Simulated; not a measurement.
# NaHO: the band gap up the ladder of functionals

One table from this session's results is given with a row withheld; the runs are named, their logs left out.

Program: an electronic-structure code. PAW datasets, plane waves. Computed at 0 K without zero-point motion; spin polarisation is off.

### Starting point

The cell was relaxed beforehand with r2SCAN+rVV10.

It is orthorhombic, Cmcm (No. 63); conventional cell a = 3.367 Å, b = 10.852 Å, c = 3.356 Å, 10.22 Å³ an atom. Na has 5 O at 2.28–2.40 Å; H has 1 O at 0.96 Å; O has 1 H at 0.96 Å.

Coordinates:

Space group Cmcm (No. 63). a = 3.367 Å, b = 10.852 Å, c = 3.356 Å, α = 90.00°, β = 90.00°, γ = 90.00°
```json
{"atom": "Na", "site": "4c", "symmetry": "m2m", "x": "0.5000", "y": "0.1597", "z": "0.7500"}
{"atom": "H", "site": "4c", "symmetry": "m2m", "x": "0.5000", "y": "0.4583", "z": "0.7500"}
{"atom": "O", "site": "4c", "symmetry": "m2m", "x": "0.0000", "y": "0.1304", "z": "0.2500"}
```

The first run:

input.yaml reads:

```yaml
crystal:
  lattice:
    - [1.6837397135, -5.4259465962, 0.0]
    - [1.6837397135, 5.4259465962, 0.0]
    - [0.0, 0.0, 3.3557784348]
  atoms:
    - { symbol: Na, position: [0.3403135971, 0.6596864029, 0.25] }
    - { symbol: Na, position: [0.6596864029, 0.3403135971, 0.75] }
    - { symbol: H, position: [0.0417007635, 0.9582992365, 0.25] }
    - { symbol: H, position: [0.9582992365, 0.0417007635, 0.75] }
    - { symbol: O, position: [0.8696135744, 0.1303864256, 0.75] }
    - { symbol: O, position: [0.1303864256, 0.8696135744, 0.25] }
kpoints:
  mp_grid: { grid: [8, 8, 8] }
  band_path:
    path:
      - [[0.0, 0.0, 0.0], [-0.5, 0.5, 6.029660684677e-35], [-0.2740734807962, 0.7259265192038, 3.249426672327e-34]]
      - [[0.2740734807962, 0.2740734807962, 3.21044502454e-34], [0.0, 0.0, 0.0], [2.151550205869e-50, -2.140936895236e-50, 0.5], [0.2740734807962, 0.2740734807962, 0.5]]
      - [[-0.2740734807962, 0.7259265192038, 0.5], [-0.5, 0.5, 0.5], [-0.5, 0.5, 6.029660684677e-35]]
      - [[0.0, 0.0, 0.0], [-2.393887288564e-17, 0.5, 3.229935848434e-34], [-2.393887288564e-17, 0.5, 0.5], [2.151550205869e-50, -2.140936895236e-50, 0.5], [-0.5, 0.5, 0.5]]
    npoints: 10
hamiltonian:
  xc: pbe
scf:
  occupations: { method: fermi_dirac, width: 0.02 }
  n_extra_bands: 5
output:
  forces: true
  stress: true
  eigenvalues: true
```

Run with:

```console
> dft run input.yaml --threads 4 --pin off --max-ram 7372MiB --backend cpu --events-out ev --progress --plain --runs-dir out
```

Among the steps run: PBE bands along the symmetry lines; r2SCAN; HSE06 at the same geometry; Single point with PBE0; LDA; DDH-PBE0 at the same geometry; r2SCAN0.

One of the session's tables, all rows but one given; the rest of the session is left out.

| level | gap (eV) |
| --- | --- |
| PBE | 3.19 |
| r2SCAN | 3.79 |
| HSE06 | 4.91 |
| PBE0 | ? |
| LDA | 2.92 |
| DDH-PBE0 | 7.40 |
| r2SCAN0 | 6.02 |

**Question.** Estimate the row for PBE0.

The run gave: gap (eV): 5.65. In the column «gap (eV)» it lies between HSE06 (4.91) and r2SCAN0 (6.02).

Meshes: PBE 8×8×8, r2SCAN 8×8×8, HSE06 4×4×4, PBE0 4×4×4, LDA 8×8×8, DDH-PBE0 4×4×4, r2SCAN0 4×4×4

LDA gives the least gap, 2.92 eV, and DDH-PBE0 the largest, 7.40 eV. PBE reaches 65 % of the HSE06 value, and r2SCAN 77 %. PBE0 lies 0.74 eV above HSE06, which differs from it by screening the long-range exchange.

Caveats from the session: Warnings in the runs' records: stress exchange threshold loose, stress scf threshold loose.

Timing: 7 timed runs behind this (inputs of 6 atoms) took 2.5 to 51 s of wall time each (median 28 s), on 4 threads of AMD EPYC 7R43 (Zen 3). Among them: LDA single point, 2.5 s; PBE band structure, 3.1 s; r2SCAN single point, 6.2 s; HSE06 single point, 28 s; PBE0 single point, 29 s; r2SCAN0 single point, 42 s. Each time covers all that its run computed. The hosts were shared with other jobs. The program was a development build.
